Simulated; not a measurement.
# How the functional moves the response of TiO₂ (I4_1/amd) (r²SCAN, PBEsol and LDA)

```
Ti O
1.0
    -1.88896    1.88896    4.79178
     1.88896   -1.88896    4.79178
     1.88896    1.88896   -4.79178
Ti O
2 4
Direct
  0.00000 0.00000 0.00000
  0.75000 0.25000 0.50000
  0.20728 0.20728 0.00000
  0.95728 0.45728 0.50000
  0.54272 0.04272 0.50000
  0.79272 0.79272 0.00000
```

This cell (11.40 Å³ an atom) was relaxed by PAW under r²SCAN, and each functional gets its own cell relaxed so. Quantity: elastic moduli (Hill averages, relaxed ions; θ_D from sound speeds over directions).

Runs: (1) r²SCAN, all-electron LAPW, scalar-relativistic; k mesh 8×8×8, strains of ±0.005, fixed occupations, basis error target 1 meV/atom. (2) PBEsol, all-electron LAPW, scalar-relativistic; k mesh 8×8×8, strains of ±0.005, fixed occupations, basis error target 1 meV/atom. (3) LDA, all-electron LAPW, scalar-relativistic; k mesh 8×8×8, strains of ±0.005, fixed occupations, basis error target 1 meV/atom.

Under r²SCAN: B = 198 GPa, G = 62.3 GPa, C11 = 363 GPa, C33 = 209 GPa, C44 = 51.2 GPa, ν = 0.358, θ_D = 589 K.

Task: Which way does PBEsol move the volume, and by how much?

Result: a = 3.770, c = 9.552 Å, 11.31 Å³ an atom: 0.8 % smaller.

Task: What does PBEsol give for these quantities?

Result: 

```
quantity    r²SCAN    PBEsol  change
       B   198 GPa   191 GPa    -3 %
       G  62.3 GPa  58.0 GPa    -7 %
     C11   363 GPa   355 GPa    -2 %
     C33   209 GPa   194 GPa    -7 %
     C44  51.2 GPa  47.2 GPa    -8 %
       ν     0.358     0.362    +1 %
     θ_D     589 K     566 K    -4 %
```

Task: Which way does LDA move the volume, and by how much?

Result: a = 3.739, c = 9.456 Å, 11.02 Å³ an atom: 3.3 % smaller.

Task: What does LDA give for these quantities?

Result: 

```csv
quantity,r²SCAN,LDA,change
B,198 GPa,204 GPa,+3 %
G,62.3 GPa,60.5 GPa,-3 %
C11,363 GPa,392 GPa,+8 %
C33,209 GPa,203 GPa,-3 %
C44,51.2 GPa,47.0 GPa,-8 %
ν,0.358,0.365,+2 %
θ_D,589 K,572 K,-3 %
```

Wall time of the runs with 6 atoms in the input: LDA elastic-constant run, 13 min on 2 threads of AMD EPYC 9R45 (Zen 5); PBEsol elastic-constant run, 47 min on 2 threads of Arm Neoverse V1; r2SCAN elastic-constant run, 58 min on 2 threads of Arm Neoverse V1. Launch command: `dft run input.yaml --threads 2 --pin off --max-ram 6144MiB --backend cpu --events-out ev --progress --plain --runs-dir out`. This isn't a like-for-like benchmark. The hosts were shared, so the times are rough. The program was a development build.
